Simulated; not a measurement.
Input

```yaml
crystal:
  lattice:
    - [-2.2755, 2.2755, 2.2755]
    - [2.2755, -2.2755, 2.2755]
    - [2.2755, 2.2755, -2.2755]
  atoms:
    - { symbol: Eu, position: [0.0, 0.0, 0.0], spin: 7.0 }
hamiltonian:
  xc: blyp
  pseudopotentials:
    kind: paw
    paw:
      Eu: "pseudopotentials/Eu.paw"
basis:
  ecutwfc: 420
  fft_grid_basis: typed
kpoints:
  mp_grid: { grid: [10, 10, 10], shift: [0, 0, 0] }
magnetization:
  spin_polarized: true
scf:
  occupations: { method: fermi_dirac, width: 0.05 }
relax:
  max_steps: 60
  f_tol: 0.01
  cell: {}
```

Output

```
Engine: dft, x86_64-unknown-linux-gnu
Pseudopotentials: kind: paw
Pseudopotential: Eu, paw, valence charge 17, recommended cutoff 420 eV (normal) 
Functional definition: BLYP
  parameter beta = 0.0042
  parameter a = 0.04918
  parameter b = 0.132
  parameter c = 0.2533
  parameter d = 0.349
  exchange = b88_x(beta = beta)
  correlation = lyp_c(a = a, b = b, c = c, d = d)
Crystal: 1 atoms, lattice volume = 47.129 Å³
Basis set: ecut = 420 eV, 935 PW (Γ), exchange–correlation on 54×54×54 points (8 copies of the dense FFT grid, shifted against one another)
Bands: 16, of which v1, the nominal top of the filled ones, is band 9 counted from 1 (8 counted from 0)
Symmetry: 48 space group operations
Space group: Im-3m (ITA 229), of the structure as read, at distance tolerance 3.6e-5 Å
Magnetic group: BNS 229.140 (UNI 1642), of the structure as read, at distance tolerance 3.6e-5 Å
k-points: 47 of 1000
Non-local potential: Eu, projectors of the file, l = 0: 3, l = 1: 2, l = 2: 2, l = 3: 3
PAW form: soft (Blöchl's): semilocal exchange-correlation on the pseudo side does not see the compensation charge
PAW frozen core: Eu, regenerated for the run's functional, and the local potential with it (the file was generated under x = pbe(κ = 0.804, μ = 0.2195149727645171), c = pbe(β = 0.06672455060314922))
PAW one-centre angular grid: Eu, 590 points (default); XC on 64 Gauss nodes
Initial density: superposition of atomic densities (chi_scale 0.1, normalization cell)
Starting moments: Σ|m| = 7 μB on 1 of 1 site
Initial wavefunctions: pseudopotential atomic-orbital guess
Functional: x = b88, c = lyp
iter 1 solved again at ethr=2.33e-3 eV; its pass at ethr=3.10e-3 eV (dr2=3.97e-1 eV) is discarded
SCF iter   1: F=—  HF=-8786.274233 eV  |F-HF|=—  |Δ(HF+E_count)|=         —  Δρ=4.73e-2 (↑4.73e-2 ↓1.79e-2)  dr2=4.01e-1  dr2_m=4.35e-1  M=7.105 μB ∫|m|=7.105 μB  β_m=0.30  ethr=2.33e-3  ⟨swp⟩=1.0  Hψ=8900  notcnv=0
Mixer restart at iter 1: flushing history
...
SCF iter   5: F=—  HF=-8787.402396 eV  |F-HF|=—  |Δ(HF+E_count)|=   5.31e-8  Δρ=4.42e-6 (↑4.42e-6 ↓1.23e-6)  dr2=6.76e-9  dr2_m=1.62e-9  M=7.188 μB ∫|m|=7.188 μB  β_m=0.88  ethr=7.42e-11  ⟨swp⟩=2.1  Hψ=2298  notcnv=0
SCF iter   6: F=—  HF=-8787.402396 eV  |F-HF|=—  |Δ(HF+E_count)|=   2.60e-8  Δρ=3.33e-6 (↑3.33e-6 ↓3.74e-7)  dr2=4.31e-9  dr2_m=1.10e-9  M=7.188 μB ∫|m|=7.188 μB  β_m=0.94  ethr=2.75e-11  ⟨swp⟩=2.0  Hψ=2310  notcnv=0
SCF iter   7: F=—  HF=-8787.402396 eV  |F-HF|=—  |Δ(HF+E_count)|=   1.01e-8  Δρ=1.87e-6 (↑1.87e-6 ↓1.78e-7)  dr2=1.49e-9  dr2_m=3.57e-10  M=7.188 μB ∫|m|=7.188 μB  β_m=0.97  ethr=1.75e-11  ⟨swp⟩=2.0  Hψ=2310  notcnv=0
SCF iter   8: F=—  HF=-8787.402396 eV  |F-HF|=—  |Δ(HF+E_count)|=   2.60e-9  Δρ=6.14e-8 (↑6.14e-8 ↓5.99e-8)  dr2=6.82e-12  dr2_m=1.01e-13  M=7.188 μB ∫|m|=7.188 μB  β_m=0.99  ethr=6.09e-12  ⟨swp⟩=2.0  Hψ=2312  notcnv=0
SCF iter   9: F=-8787.402396 eV  HF=-8787.402396 eV  |F-HF|=0.00e0  |Δ(HF+E_count)|=  2.33e-10  Δρ=9.52e-8 (↑9.52e-8 ↓1.76e-8)  dr2=3.28e-12  dr2_m=9.98e-13  M=7.188 μB ∫|m|=7.188 μB  ethr=1.00e-12  ⟨swp⟩=5.0  Hψ=6027  notcnv=0
SCF 5 converged in 9 iterations: F = -8787.402396 eV  dr2 = 3.28e-12
relax step   5: F+E_penalty+E_count = -8787.40239574 eV  Δ(F+E_penalty+E_count) = +1.395e-3 eV  max|allowed force component| = 0.000e0 eV/Å  Δτ_max = 0.0000 Å  P = -0.009 GPa  Ω = 44.286 Å³  stress off target by 9.41e-3 GPa  SCF on the basis re-selected at this cell (its energy is not comparable with the rows above)  (9 SCF iters)
basis re-selected at this cell: Δ(F+E_penalty+E_count) = +1.395e-3 eV, ΔP = -0.011 GPa vs the last step (what re-selecting the basis moved, of the pressure what is left beyond the Pulay correction that the steps carried, after the strain that the cell walked since its last selection, with what the two solves' SCF thresholds leave and, on support functions, any second-order correction that the steps lacked; it is no measure of the basis error at this ecutwfc). This SCF's stress stands 9.41e-3 GPa from its target on what of the cell is left free (relax.cell.stress_tol is 5.00e-2 GPa) and its largest allowed force component is 0.00e0 eV/Å (relax.f_tol is 1.00e-2 eV/Å): within both
SCF converged after 9 iterations
Magnetization: 7.1879 μB (12.0939 up, 4.9061 down)
Absolute magnetization: 7.1879 μB (∫|ρ↑−ρ↓|, with the PAW one-centre terms)
Spin contamination: 0.0047 ħ² per cell (⟨S²⟩ above its minimum at these occupations)
Per-site moments (μB) at R_I (Å): [(7.00087833087782, 1.5924104467558884)]
Free energy (F): -8787.402396 eV
Harris-Foulkes:  -8787.402396 eV  (|F-HF|=0.00e0)
Internal energy: -8787.390472 eV  (E = F + TS)
E sigma→0 (E₀):  -8787.396434 eV
Entropy (-TS):   -0.011924 eV (-11.924 meV/atom)
Fermi energy:    9.055327 eV
--- Per-component energies (eV) ---
  E_band       = -47.990221
  E_kinetic    = 349.162691
  E_local      = -2200.903281  (includes V_loc(G=0)·N_el)
  E_nonlocal   = 474.793010
  E_hartree    = 873.842346
  E_xc         = -173.047082
  E_vxc        = -197.644651  (∫ρ·V_xc dr)
  E_paw        = -6412.637491  (= ΣΔE_a)
  E_vpaw       = -221.082779  (= ΣTr[D̂ρ^β])
  E_aug_tail   = 0.000000  (compensation charges beyond the density's cutoff)
  E_ewald      = -1698.748667
  E_core_change = 0.148002  (= ΣΔE_core)
  E_smearing   = -0.011924  (= −TS)
  E_closure    = 0.000000  (closes the sum)
  Σ components = -8787.402396   (vs F -8787.402396, Δ=0.00e0)
--- Forces (eV/Å), atoms counted from 1 ---
  atom   1  Eu     0.00000000    -0.00000000     0.00000000
  max |Σ_I F_I| component: 7.07e-31 eV/Å
--- Stress (GPa, compression-positive) ---
       -0.009413      -0.000000      -0.000000
        0.000000      -0.009413      -0.000000
        0.000000       0.000000      -0.009413
  P = ⅓ Tr σ = -0.0094 GPa (-0.094 kbar)
--- Relaxed structure (4 steps of the walk, 4 accepted, 1 SCFs on fresh bases) ---
  F+E_penalty+E_count = -8787.40239574 eV   max|allowed force component| = 0.000e0 eV/Å   (the final SCF, on the basis selected at the relaxed cell)
  cell:  # Å, volume = 44.2865 Å³
    - [-2.228796606290629, 2.228796606290629, 2.228796606290629]
    - [2.228796606290629, -2.228796606290629, 2.228796606290629]
    - [2.228796606290629, 2.228796606290629, -2.228796606290629]
  atoms:
    - { symbol: Eu, position: [0.0, 0.0, 0.0] }
```

Open f shells have many self-consistent states, so the state found may not be the lowest.

Run time: the BLYP relaxation behind this needed 4 s on 4 threads (processor not recorded). The program was a development build.
